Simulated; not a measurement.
input.yaml

```yaml
crystal:
  lattice:
    - [3.931, 0.0, 0.0]
    - [0.0, 3.931, 0.0]
    - [0.0, 0.0, 3.931]
  atoms:
    - { symbol: Na, position: [0.0, 0.0, 0.0] }
    - { symbol: Ta, position: [0.5, 0.5, 0.5] }
    - { symbol: O, position: [0.5, 0.5, 0.0] }
    - { symbol: O, position: [0.0, 0.5, 0.5] }
    - { symbol: O, position: [0.5, 0.0, 0.5] }
basis:
  ecutwfc: 420
kpoints:
  mp_grid: { grid: [8, 8, 8] }
hamiltonian:
  xc: pbe
scf:
  occupations: { method: gaussian, width: 0.02 }
output:
  forces: true
  stress: true
  eigenvalues: true
  write_density: true
  write_potential: true
  elf: true
  volumetric_format: npy
relax:
  adjacent_minimum: "off"
  f_tol: 0.005
  max_steps: 80
  cell: { stress_tol: 0.05 }
```

Command:
```bash
dft run input.yaml --threads 1 --pin off --max-ram 2560MiB --backend cpu --events-out ev --progress --plain --runs-dir out
```

Method: DFT PBE, scalar-relativistic, plane waves, PAW.

Abridged output:

```
Pseudopotentials: kind: paw
Pseudopotential: Na, paw, valence charge 9, recommended cutoff 420 eV (normal)
Pseudopotential: Ta, paw, valence charge 13, recommended cutoff 420 eV (normal)
Pseudopotential: O, paw, valence charge 6, recommended cutoff 420 eV (normal)
Functional definition: PBE
Crystal: 5 atoms, lattice volume = 60.745 Å³
Basis set: ecut = 420 eV, 1213 PW (Γ), exchange–correlation on 54×54×54 points (8 copies of the dense FFT grid, shifted against one another)
Bands: 25, of which v1, the nominal top of the filled ones, is band 20 counted from 1 (19 counted from 0)
Symmetry: 48 space group operations
Space group: Pm-3m (ITA 221), of the structure as read, at distance tolerance 3.9e-5 Å
k-points: 35 of 512
Initial density: superposition of atomic densities (neutral atoms: chi_scale 0, normalization atom), corrected by the library's trained network
Initial wavefunctions: pseudopotential atomic-orbital guess
Functional: x = pbe(κ = 0.804, μ = 0.21951497), c = pbe(β = 0.06672455)
SCF iter   1: F=—  HF=-13126.685334 eV  |F-HF|=—  |Δ(HF+E_count)|=         —  Δρ=1.23e-3  dr2=8.36e-4  ethr=1.77e-3  ⟨swp⟩=6.0  Hψ=3985  notcnv=0
SCF iter   2: F=—  HF=-13126.685567 eV  |F-HF|=—  |Δ(HF+E_count)|=   2.32e-4  Δρ=6.37e-4  dr2=1.04e-4  ethr=2.09e-6  ⟨swp⟩=2.0  Hψ=1888  notcnv=0  defer=4
SCF iter   3: F=—  HF=-13126.685685 eV  |F-HF|=—  |Δ(HF+E_count)|=   1.18e-4  Δρ=2.82e-4  dr2=2.88e-5  ethr=2.61e-7  ⟨swp⟩=2.0  Hψ=1155  notcnv=0  defer=4
SCF iter   4: F=—  HF=-13126.687004 eV  |F-HF|=—  |Δ(HF+E_count)|=   1.32e-3  Δρ=4.87e-5  dr2=1.50e-6  ethr=7.20e-8  ⟨swp⟩=2.0  Hψ=1415  notcnv=0  defer=4
SCF iter   5: F=-13126.687005 eV  HF=-13126.687005 eV  |F-HF|=1.67e-7  |Δ(HF+E_count)|=   1.36e-6  Δρ=1.44e-5  dr2=7.72e-8  ethr=3.74e-9  ⟨swp⟩=2.5  Hψ=1451  notcnv=0  defer=4
SCF iter   6: F=-13126.687005 eV  HF=-13126.687005 eV  |F-HF|=4.79e-9  |Δ(HF+E_count)|=   1.85e-7  Δρ=2.74e-6  dr2=1.49e-9  ethr=1.93e-10  ⟨swp⟩=8.9  Hψ=5524  notcnv=0
SCF 1 converged in 6 iterations: F = -13126.687005 eV  dr2 = 1.49e-9
relax step   1: F+E_penalty+E_count = -13126.68700531 eV  Δ(F+E_penalty+E_count) = +0.000e0 eV  max|allowed force component| = 1.778e-29 eV/Å  Δτ_max = 0.0000 Å  P = +7.307 GPa  Ω = 60.745 Å³  (6 SCF iters, dr2 threshold 1.00e-7 eV, accepted)
Crystal: 5 atoms, lattice volume = 63.103 Å³
Basis set: ecut = 420 eV, 1237 PW (Γ), exchange–correlation on 54×54×54 points (8 copies of the dense FFT grid, shifted against one another)
Initial density: handed on by an earlier stage of this run
Initial wavefunctions: those handed on with the density
SCF iter   1: F=—  HF=-13126.728087 eV  |F-HF|=—  |Δ(HF+E_count)|=         —  Δρ=6.00e-3  dr2=1.75e-2  ethr=4.41e-5  ⟨swp⟩=1.1  Hψ=4979  notcnv=0
SCF iter   2: F=—  HF=-13126.723280 eV  |F-HF|=—  |Δ(HF+E_count)|=   4.81e-3  Δρ=2.09e-3  dr2=2.95e-3  ethr=4.37e-5  ⟨swp⟩=2.0  Hψ=1422  notcnv=0
SCF iter   3: F=—  HF=-13126.722648 eV  |F-HF|=—  |Δ(HF+E_count)|=   6.33e-4  Δρ=1.04e-3  dr2=6.59e-4  ethr=7.38e-6  ⟨swp⟩=2.1  Hψ=1350  notcnv=0
SCF iter   4: F=—  HF=-13126.722571 eV  |F-HF|=—  |Δ(HF+E_count)|=   7.67e-5  Δρ=2.42e-4  dr2=2.65e-5  ethr=1.65e-6  ⟨swp⟩=2.0  Hψ=1291  notcnv=0
SCF iter   5: F=—  HF=-13126.723869 eV  |F-HF|=—  |Δ(HF+E_count)|=   1.30e-3  Δρ=5.07e-5  dr2=1.21e-6  ethr=6.63e-8  ⟨swp⟩=2.1  Hψ=1492  notcnv=0
SCF iter   6: F=-13126.723871 eV  HF=-13126.723871 eV  |F-HF|=8.69e-8  |Δ(HF+E_count)|=   1.43e-6  Δρ=1.65e-5  dr2=1.47e-7  ethr=1.25e-9  ⟨swp⟩=10.5  Hψ=6187  notcnv=0
SCF 2 converged in 6 iterations: F = -13126.723871 eV  dr2 = 1.47e-7
  Residual-converged pass: ⟨swp⟩=1.1  Hψ=1018  notcnv=0  max |occ|·‖R‖ = 7.0e-9 eV (tolerance 1.0e-8 eV) dr2=1.47e-7  dr2_onsite=3.43e-8  max |Δocc| = 0.0e0
relax step   2: F+E_penalty+E_count = -13126.72387060 eV  Δ(F+E_penalty+E_count) = -3.687e-2 eV  max|allowed force component| = 3.699e-30 eV/Å  Δτ_max = 0.0000 Å  P = -0.909 GPa  Ω = 63.103 Å³  energy of the carried Pulay correction = -8.330e-3 eV  (6 SCF iters, dr2 threshold 5.00e-7 eV, accepted)
Crystal: 5 atoms, lattice volume = 62.833 Å³
SCF iter   1: F=—  HF=-13126.724400 eV  |F-HF|=—  |Δ(HF+E_count)|=         —  Δρ=6.42e-4  dr2=1.95e-4  ethr=5.89e-7  ⟨swp⟩=2.1  Hψ=4579  notcnv=0
SCF iter   2: F=—  HF=-13126.725623 eV  |F-HF|=—  |Δ(HF+E_count)|=   1.22e-3  Δρ=2.29e-4  dr2=3.26e-5  ethr=4.88e-7  ⟨swp⟩=2.0  Hψ=1278  notcnv=0
SCF iter   3: F=—  HF=-13126.725615 eV  |F-HF|=—  |Δ(HF+E_count)|=   7.34e-6  Δρ=1.12e-4  dr2=7.01e-6  ethr=8.16e-8  ⟨swp⟩=2.6  Hψ=1370  notcnv=0
SCF iter   4: F=-13126.725615 eV  HF=-13126.725614 eV  |F-HF|=2.38e-7  |Δ(HF+E_count)|=   9.28e-7  Δρ=2.72e-5  dr2=2.78e-7  ethr=1.25e-9  ⟨swp⟩=7.3  Hψ=6028  notcnv=0
the search or the solves at the SCF's close seem to have found levels that the self-consistency loop had missed (the run counts 1). By its estimate they hold under 1e-12 electrons; where the run keeps them, the occupations were computed again with them
SCF 3 converged in 4 iterations: F = -13126.725615 eV  dr2 = 2.78e-7
relax step   3: F+E_penalty+E_count = -13126.72561465 eV  Δ(F+E_penalty+E_count) = -1.744e-3 eV  max|allowed force component| = 9.203e-31 eV/Å  Δτ_max = 0.0000 Å  P = -0.044 GPa  Ω = 62.833 Å³  energy of the carried Pulay correction = -7.392e-3 eV  (4 SCF iters, dr2 threshold 5.00e-7 eV, accepted)
Initial wavefunctions: pseudopotential atomic-orbital guess (no wavefunctions were taken with the density)
SCF iter   1: F=—  HF=-13126.732037 eV  |F-HF|=—  |Δ(HF+E_count)|=         —  Δρ=4.28e-4  dr2=8.84e-6  ethr=2.71e-8  ⟨swp⟩=3.2  Hψ=6470  notcnv=0
SCF iter   2: F=—  HF=-13126.734126 eV  |F-HF|=—  |Δ(HF+E_count)|=   2.09e-3  Δρ=2.11e-4  dr2=2.13e-6  ethr=2.21e-8  ⟨swp⟩=2.0  Hψ=1575  notcnv=0
SCF iter   3: F=—  HF=-13126.734412 eV  |F-HF|=—  |Δ(HF+E_count)|=   2.86e-4  Δρ=5.52e-5  dr2=3.31e-7  ethr=5.33e-9  ⟨swp⟩=2.2  Hψ=1259  notcnv=0
SCF iter   4: F=—  HF=-13126.734427 eV  |F-HF|=—  |Δ(HF+E_count)|=   1.53e-5  Δρ=7.29e-6  dr2=1.19e-8  ethr=8.28e-10  ⟨swp⟩=2.0  Hψ=1295  notcnv=0
SCF iter   5: F=—  HF=-13126.734427 eV  |F-HF|=—  |Δ(HF+E_count)|=   1.61e-8  Δρ=1.75e-6  dr2=1.89e-9  ethr=2.97e-11  ⟨swp⟩=2.0  Hψ=1202  notcnv=0
SCF iter   6: F=—  HF=-13126.734427 eV  |F-HF|=—  |Δ(HF+E_count)|=   4.82e-9  Δρ=4.97e-7  dr2=1.68e-10  ethr=4.73e-12  ⟨swp⟩=2.4  Hψ=1412  notcnv=0
SCF iter   7: F=-13126.734427 eV  HF=-13126.734427 eV  |F-HF|=1.09e-11  |Δ(HF+E_count)|=  2.16e-10  Δρ=1.79e-7  dr2=1.82e-11  ethr=1.00e-12  ⟨swp⟩=5.9  Hψ=3759  notcnv=0
SCF 4 converged in 7 iterations: F = -13126.734427 eV  dr2 = 1.82e-11
Crystal: 5 atoms, lattice volume = 62.897 Å³
SCF iter   1: F=—  HF=-13126.732965 eV  |F-HF|=—  |Δ(HF+E_count)|=         —  Δρ=1.68e-4  dr2=1.30e-5  ethr=3.98e-8  ⟨swp⟩=2.0  Hψ=4564  notcnv=0
SCF iter   2: F=—  HF=-13126.734244 eV  |F-HF|=—  |Δ(HF+E_count)|=   1.28e-3  Δρ=6.16e-5  dr2=2.64e-6  ethr=3.25e-8  ⟨swp⟩=2.0  Hψ=1505  notcnv=0
SCF iter   3: F=—  HF=-13126.734243 eV  |F-HF|=—  |Δ(HF+E_count)|=   5.51e-7  Δρ=2.94e-5  dr2=5.38e-7  ethr=6.60e-9  ⟨swp⟩=2.2  Hψ=1133  notcnv=0
SCF iter   4: F=-13126.734243 eV  HF=-13126.734243 eV  |F-HF|=1.02e-8  |Δ(HF+E_count)|=   7.97e-8  Δρ=6.73e-6  dr2=2.78e-8  ethr=2.63e-10  ⟨swp⟩=6.4  Hψ=5447  notcnv=0
the search or the solves at the SCF's close seem to have found levels that the self-consistency loop had missed (the run counts 1). By its estimate they hold under 1e-12 electrons; where the run keeps them, the occupations were computed again with them
SCF 5 converged in 4 iterations: F = -13126.734243 eV  dr2 = 2.78e-8
relax step   5: F+E_penalty+E_count = -13126.73424315 eV  Δ(F+E_penalty+E_count) = +1.841e-4 eV  max|allowed force component| = 1.867e-30 eV/Å  Δτ_max = 0.0000 Å  P = +0.005 GPa  Ω = 62.897 Å³  energy of the carried Pulay correction = -2.259e-4 eV  (4 SCF iters, dr2 threshold 1.05e-7 eV, accepted)
SCF iter   1: F=—  HF=-13126.733536 eV  |F-HF|=—  |Δ(HF+E_count)|=         —  Δρ=3.32e-5  dr2=2.54e-7  ethr=5.97e-9  ⟨swp⟩=4.0  Hψ=6709  notcnv=0
SCF iter   2: F=—  HF=-13126.734818 eV  |F-HF|=—  |Δ(HF+E_count)|=   1.28e-3  Δρ=2.26e-5  dr2=1.60e-7  ethr=6.34e-10  ⟨swp⟩=3.0  Hψ=1819  notcnv=0
SCF iter   3: F=—  HF=-13126.734818 eV  |F-HF|=—  |Δ(HF+E_count)|=   1.90e-8  Δρ=1.09e-5  dr2=1.98e-8  ethr=4.01e-10  ⟨swp⟩=2.1  Hψ=1122  notcnv=0
SCF iter   4: F=—  HF=-13126.734818 eV  |F-HF|=—  |Δ(HF+E_count)|=   1.73e-8  Δρ=2.43e-6  dr2=2.92e-9  ethr=4.94e-11  ⟨swp⟩=2.0  Hψ=1248  notcnv=0
SCF iter   5: F=—  HF=-13126.734818 eV  |F-HF|=—  |Δ(HF+E_count)|=   1.22e-9  Δρ=7.90e-7  dr2=3.04e-10  ethr=7.29e-12  ⟨swp⟩=2.0  Hψ=1133  notcnv=0
SCF iter   6: F=—  HF=-13126.734818 eV  |F-HF|=—  |Δ(HF+E_count)|=  1.46e-10  Δρ=4.09e-7  dr2=5.37e-11  ethr=1.00e-12  ⟨swp⟩=2.0  Hψ=1094  notcnv=0
SCF iter   7: F=-13126.734818 eV  HF=-13126.734818 eV  |F-HF|=5.46e-12  |Δ(HF+E_count)|=  1.64e-11  Δρ=1.41e-7  dr2=5.56e-12  ethr=1.00e-12  ⟨swp⟩=5.8  Hψ=3545  notcnv=0
SCF 6 converged in 7 iterations: F = -13126.734818 eV  dr2 = 5.56e-12
SCF converged after 7 iterations
Free energy (F): -13126.734818 eV
Harris-Foulkes:  -13126.734818 eV  (|F-HF|=5.46e-12)
Internal energy: -13126.734818 eV  (E = F + TS)
E sigma→0 (E₀):  -13126.734818 eV
Fermi energy:    8.542028 eV
--- Per-component energies (eV) ---
  E_band       = -422.732492
  E_kinetic    = 1009.629283
  E_local      = -3024.883204  (includes V_loc(G=0)·N_el)
  E_nonlocal   = 272.709026
  E_hartree    = 1058.139108
  E_xc         = -478.699790
  E_vxc        = -536.332646  (∫ρ·V_xc dr)
  E_paw        = -9134.201977  (= ΣΔE_a)
  E_vpaw       = -260.140463  (= ΣTr[D̂ρ^β])
  E_aug_tail   = 0.007266  (compensation charges beyond the density's cutoff)
  E_ewald      = -2829.434530
  E_smearing   =  0.000000  (= −TS)
--- Forces (eV/Å), atoms counted from 1 ---
  atom   1  Na     0.00000000     0.00000000     0.00000000
  atom   2  Ta     0.00000000     0.00000000     0.00000000
  atom   3  O      0.00000000     0.00000000     0.00000000
  atom   4  O      0.00000000     0.00000000     0.00000000
  atom   5  O      0.00000000     0.00000000     0.00000000
--- Stress (GPa, compression-positive) ---
        0.009096       0.000000       0.000000
        0.000000       0.009096       0.000000
        0.000000       0.000000       0.009096
  P = ⅓ Tr σ = 0.0091 GPa (0.091 kbar)
--- Band table (eV; the first three rows and the last of 35) ---
  k-point 0: bands = ["-60.1214", "-42.6906", "-26.6469", "-26.6469", "-26.6469", "-14.6013", "-14.6013", "-14.6013", "-10.2780", "-9.5004", "-9.5004", "4.7096", "4.7096", "4.7096", "6.3381", "6.3381", "6.3381", "6.6460", "6.6460", "6.6460", "9.7046", "9.7046", "9.7046", "12.0785", "14.2696"]
  k-point 1: bands = ["-60.1213", "-42.6906", "-26.6606", "-26.6464", "-26.6464", "-14.6046", "-14.6011", "-14.6011", "-10.2082", "-9.4975", "-9.4115", "4.3957", "4.7047", "4.7047", "6.1043", "6.1043", "6.1339", "6.2848", "6.5891", "6.5891", "9.7181", "10.1767", "10.1767", "12.3684", "14.2748"]
  k-point 2: bands = ["-60.1212", "-42.6905", "-26.6933", "-26.6451", "-26.6451", "-14.6126", "-14.6008", "-14.6008", "-10.0811", "-9.4903", "-9.1305", "3.4223", "4.6858", "4.6858", "5.4254", "5.6176", "5.6176", "6.1607", "6.5667", "6.5667", "9.7508", "11.1646", "11.1646", "13.0811", "14.2863"]
  k-point 34: bands = ["-60.1202", "-42.6899", "-26.7306", "-26.7306", "-26.7306", "-14.6106", "-14.6106", "-14.6106", "-8.5230", "-8.5230", "-8.5230", "1.8688", "1.9487", "1.9487", "2.8240", "2.8240", "2.8240", "7.3794", "7.3794", "7.3794", "13.9207", "13.9207", "13.9207", "14.7713", "19.0118"]
--- Relaxed structure (4 steps of the walk, 4 accepted, 2 SCFs on fresh bases) ---
  F+E_penalty+E_count = -13126.73481835 eV   max|allowed force component| = 2.820e-30 eV/Å   (the final SCF, on the basis selected at the relaxed cell)
  cell:  # Å, volume = 62.8969 Å³
    - [3.97688646, 0.0, 0.0]
    - [0.0, 3.97688646, 0.0]
    - [0.0, 0.0, 3.97688646]
  atoms:
    - { symbol: Na, position: [0.0, 0.0, 0.0] }
    - { symbol: Ta, position: [0.5, 0.5, 0.5] }
    - { symbol: O, position: [0.5, 0.5, 0.0] }
    - { symbol: O, position: [0.0, 0.5, 0.5] }
    - { symbol: O, position: [0.5, 0.0, 0.5] }
```

The relaxation met its thresholds.

Time: 24 s on 1 thread of Arm Neoverse V1, with other jobs on the host, peak memory 0.35 GiB.

Spin–orbit coupling is left out, which can shift energies with elements as heavy as these.